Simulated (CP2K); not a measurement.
# SiC (Moissanite 3C) (F-43m) in CP2K: reference runs

Reference runs on SiC (Moissanite 3C): the cell as given.

Everything below comes from runs of CP2K 2026.2. Logs are shortened: lines on timing, memory, paths and dates and some standing lists are left out, and cuts for length are marked.

**The experiment to reproduce.**

From “Insight into the structural, elastic and electronic properties of a new orthorhombic 6O-SiC polytype”, 2020, pmc:7200658, for a bulk crystal of SiC: band gap 2.4 eV (indirect).

How close the calculation comes is told below.

### 1 Starting point

Symmetry: F-43m, No. 216, cubic system. The conventional cell has a = 4.358 Å, b = 4.358 Å, c = 4.358 Å, α = 90.00°, β = 90.00°, γ = 90.00°. Around Si (site symmetry -43m) lie 4 C at 1.89 Å. C (site symmetry -43m) is surrounded by 4 Si at 1.89 Å.

### 2 Single point, PBEsol

Input file sic_scf.inp:

```
&GLOBAL
  PROJECT sic_scf
  RUN_TYPE ENERGY_FORCE
  PRINT_LEVEL LOW
&END GLOBAL
&FORCE_EVAL
  METHOD QS
  STRESS_TENSOR ANALYTICAL
  &DFT
    BASIS_SET_FILE_NAME BASIS_MOLOPT_UZH
    POTENTIAL_FILE_NAME POTENTIAL_UZH
    &MGRID
      CUTOFF 450
      REL_CUTOFF 60
      NGRIDS 5
    &END MGRID
    &QS
      METHOD GPW
      EPS_DEFAULT 1.0E-10
    &END QS
    &KPOINTS
      SCHEME MONKHORST-PACK 10 10 10
      GAMMA_CENTERED T
      SYMMETRY T
      SYMMETRY_BACKEND SPGLIB
    &END KPOINTS
    &SCF
      SCF_GUESS ATOMIC
      EPS_SCF 1.0E-6
      MAX_SCF 100
      ADDED_MOS 10
      CHOLESKY OFF
      EPS_EIGVAL 1.0E-7
      &DIAGONALIZATION ON
        ALGORITHM STANDARD
      &END DIAGONALIZATION
      &MIXING ON
        METHOD BROYDEN_MIXING
        ALPHA 0.4
        BETA 1.5
        NBUFFER 8
      &END MIXING
      &SMEAR ON
        METHOD FERMI_DIRAC
        ELECTRONIC_TEMPERATURE [K] 580.226
      &END SMEAR
    &END SCF
    &XC
      &XC_FUNCTIONAL
        &GGA_X_PBE_SOL
        &END GGA_X_PBE_SOL
        &GGA_C_PBE_SOL
        &END GGA_C_PBE_SOL
      &END XC_FUNCTIONAL
    &END XC
    &PRINT
      &KPOINTS ON
      &END KPOINTS
      &MULLIKEN ON
      &END MULLIKEN
      &MO ON
        ENERGIES T
        OCCUPATION_NUMBERS T
        &EACH
          QS_SCF 0
        &END EACH
        ADD_LAST NUMERIC
      &END MO
      &LOWDIN ON
      &END LOWDIN
      &HIRSHFELD ON
        SHAPE_FUNCTION DENSITY
      &END HIRSHFELD
      &E_DENSITY_CUBE ON
        STRIDE 1
      &END E_DENSITY_CUBE
      &V_HARTREE_CUBE ON
        STRIDE 1
      &END V_HARTREE_CUBE
      &ELF_CUBE ON
        STRIDE 1
      &END ELF_CUBE
    &END PRINT
  &END DFT
  &SUBSYS
    &CELL
      A 3.0815713524 0.0000000000 0.0000000000
      B 1.5407856762 2.6687190748 0.0000000000
      C 1.5407856762 0.8895730249 2.5160924731
      PERIODIC XYZ
    &END CELL
    &COORD
      Si  0.0000000000 0.0000000000 0.0000000000
      C   4.6223570286 2.6687190748 1.8870693548
    &END COORD
    &KIND Si
      BASIS_SET TZVP-MOLOPT-PBE-GTH-q4
      POTENTIAL GTH-PBE-q4
    &END KIND
    &KIND C
      BASIS_SET TZVP-MOLOPT-PBE-GTH-q4
      POTENTIAL GTH-PBE-q4
    &END KIND
    &PRINT
      &ATOMIC_COORDINATES ON
      &END ATOMIC_COORDINATES
      &CELL ON
      &END CELL
    &END PRINT
  &END SUBSYS
  &PRINT
    &FORCES ON
    &END FORCES
    &STRESS_TENSOR ON
    &END STRESS_TENSOR
  &END PRINT
&END FORCE_EVAL
```

Potentials or basis: POTENTIAL_UZH Si GTH-PBE-q4, C GTH-PBE-q4; TZVP-MOLOPT-PBE-GTH basis.

Started as:

```
OMP_NUM_THREADS=1 cp2k.psmp -i sic_scf.inp -o sic_scf.out
```

sic_scf.out:

```text

 CP2K| version string:                                       CP2K version 2026.2
 CP2K| Input file name                                               sic_scf.inp

 GLOBAL| Force Environment number                                              1
 GLOBAL| Basis set file name                                    BASIS_MOLOPT_UZH
 GLOBAL| Potential file name                                       POTENTIAL_UZH
 GLOBAL| MM Potential file name                                     MM_POTENTIAL
 GLOBAL| Coordinate file name                                      __STD_INPUT__
 GLOBAL| Method name                                                        CP2K
 GLOBAL| Project name                                                    sic_scf
 GLOBAL| Run type                                                   ENERGY_FORCE
 GLOBAL| FFT library                                                       FFTW3
[... 6 lines left out ...]
 GLOBAL| Total number of message passing processes                             1
 GLOBAL| Number of threads for this process                                    1
 GLOBAL| CPU model name                                                  UNKNOWN

 CELL| Volume [angstrom^3]:                                            20.691963
 CELL| Vector a [angstrom]:       3.082     0.000     0.000   |a| =     3.081571
 CELL| Vector b [angstrom]:       1.541     2.669     0.000   |b| =     3.081571
 CELL| Vector c [angstrom]:       1.541     0.890     2.516   |c| =     3.081571
 CELL| Angle (b,c), alpha [degree]:                                    60.000000
 CELL| Angle (a,c), beta  [degree]:                                    60.000000
 CELL| Angle (a,b), gamma [degree]:                                    60.000000
 CELL| Numerically orthorhombic:                                              NO
 CELL| Periodicity                                                           XYZ

 CELL_REF| Volume [angstrom^3]:                                        20.691963
 CELL_REF| Vector a [angstrom     3.082     0.000     0.000   |a| =     3.081571
 CELL_REF| Vector b [angstrom     1.541     2.669     0.000   |b| =     3.081571
 CELL_REF| Vector c [angstrom     1.541     0.890     2.516   |c| =     3.081571
 CELL_REF| Angle (b,c), alpha [degree]:                                60.000000
 CELL_REF| Angle (a,c), beta  [degree]:                                60.000000
 CELL_REF| Angle (a,b), gamma [degree]:                                60.000000
 CELL_REF| Numerically orthorhombic:                                          NO
 CELL_REF| Periodicity                                                       XYZ
[... 9 lines left out ...]
 TOTAL NUMBERS AND MAXIMUM NUMBERS

  Total number of            - Atomic kinds:                                   2
                             - Atoms:                                          2
                             - Shell sets:                                     2
                             - Shells:                                        14
                             - Primitive Cartesian functions:                  9
                             - Cartesian basis functions:                     36
                             - Spherical basis functions:                     34

  Maximum angular momentum of- Orbital basis functions:                        2
[... 152 lines left out ...]
 MO|      7               0.572346              15.574323               0.000000
 MO|      8               0.695128              18.915391               0.000000
 MO|      9               0.921597              25.077933               0.000000
 MO|     10               0.921597              25.077936               0.000000
 MO|     11               0.965178              26.263838               0.000000
 MO|     12               1.147814              31.233609               0.000000
 MO|     13               1.184746              32.238582               0.000000
[... 260 lines left out ...]
 MO|      4               0.171751               4.673571               2.000000
 MO|      5               0.407492              11.088413               0.000000
 MO|      6               0.507252              13.803018               0.000000
 MO|      7               0.721040              19.620498               0.000000
 MO|      8               0.782631              21.296481               0.000000
 MO|      9               0.820884              22.337379               0.000000
 MO|     10               1.001289              27.246470               0.000000
 MO|     11               1.115687              30.359381               0.000000
 MO|     12               1.196978              32.571435               0.000000
 MO|     13               1.241081              33.771542               0.000000
 MO|     14               1.367890              37.222193               0.000000
 MO| Sum:                                                               8.000000
 MO| E(Fermi):            0.321750 a.u.          8.755256 eV
 MO| Band gap:            0.235741 a.u.          6.414843 eV

 [... the levels of further k-points ...]

 The electron density is written in Cube    file format to the file:

 sic_scf-ELECTRON_DENSITY-1_0.cube

 !-----------------------------------------------------------------------------!
                     Mulliken Population Analysis

 #  Atom  Element  Kind  Atomic population                           Net charge
       1     Si       1          3.621001                              0.378999
       2     C        2          4.378999                             -0.378999
 # Total charge                              8.000000                 -0.000000

 !-----------------------------------------------------------------------------!

 !-----------------------------------------------------------------------------!
                           Hirshfeld Charges

  #Atom  Element  Kind  Ref Charge     Population                    Net charge
      1       Si     1       4.000          3.711                         0.289
      2       C      2       4.000          4.289                        -0.289

  Total Charge                                                           -0.000
 !-----------------------------------------------------------------------------!

 LOWDIN POPULATION ANALYSIS

 #  Atom  Element  Kind  Atomic population                           Net charge
       1     Si       1          3.782344                              0.217656
       2     C        2          4.217656                             -0.217656
 # Total charge                              8.000000                  0.000000

               ----- ELF is computed on the real space grid -----

 ELF is written in Cube    file format to the file:

 sic_scf-ELF_S1-1_0.cube

 ENERGY| Total FORCE_EVAL ( QS ) energy [hartree]             -9.626018134677052

 FORCES| Atomic forces [hartree/bohr]
 FORCES|   Atom     x               y               z               |f|
 FORCES|      1  7.04390701E-08  2.02219263E-07 -1.28835655E-07   2.49905820E-07
 FORCES|      2  1.90285120E-06  5.44581887E-06 -3.35969688E-06   6.67572835E-06
 FORCES| Sum     1.97329027E-06  5.64803814E-06 -3.48853253E-06
 FORCES| Total atomic force                                       6.92560961E-06

 STRESS| Analytical stress tensor [bar]
 STRESS|                        x                   y                   z
 STRESS|      x        1.73002368055E+04   3.63925151962E-01   2.82881564378E-01
 STRESS|      y        3.63925151962E-01   1.72985261307E+04   4.71366811849E-01
 STRESS|      z        2.82881564378E-01   4.71366811849E-01   1.73001679454E+04
 STRESS| 1/3 Trace                                             1.72996436272E+04
 STRESS| Determinant                                           5.17739700638E+12

 STRESS| Eigenvectors and eigenvalues of the analytical stress tensor [bar]
 STRESS|                        1                   2                   3
 STRESS| Eigenvalues   1.72983574914E+04   1.72999236174E+04   1.73006497728E+04
 STRESS|      x          -0.152168192162     -0.703995035630      0.693711633968
 STRESS|      y           0.962006423312      0.055486927589      0.267329090025
 STRESS|      z          -0.226690279459      0.708034032145      0.668804400795
```

Run time: 2.8 min. Hardware: 1 thread of Arm Neoverse N1, shared host; peak memory 0.25 GiB.

What came out:

```yaml
Free_energy: -261.9373 eV
Pressure: 1.7 GPa
Band_gap_on_the_k_mesh: 1.41 eV, indirect (least direct gap 4.62 eV)
Mulliken_charges: Si +0.38; C -0.38 e
Hirshfeld_charges: Si +0.29; C -0.29 e
```

Caveat: Mulliken charges move with the basis; the potentials were made for another functional, which shifts forces and pressure; the basis of atomic orbitals isn't converged, which shifts pressures, moduli and gaps.

### 3 Comparison with measurements

Step 2. Against the measured gap of SiC, 2.4 eV (indirect; quoted in “Insight into the structural, elastic and electronic properties of a new orthorhombic 6O-SiC polytype”, 2020, pmc:7200658), the calculated 1.41 eV is off by -0.99 eV. The value is that of PBEsol in an atomic basis (POTENTIAL_UZH Si GTH-PBE-q4, C GTH-PBE-q4; TZVP-MOLOPT-PBE-GTH basis), whose error adds to the functional's, on a finite k mesh, which can miss the band edges, without temperature or zero-point motion. Semilocal functionals fall short of measured gaps as a rule.
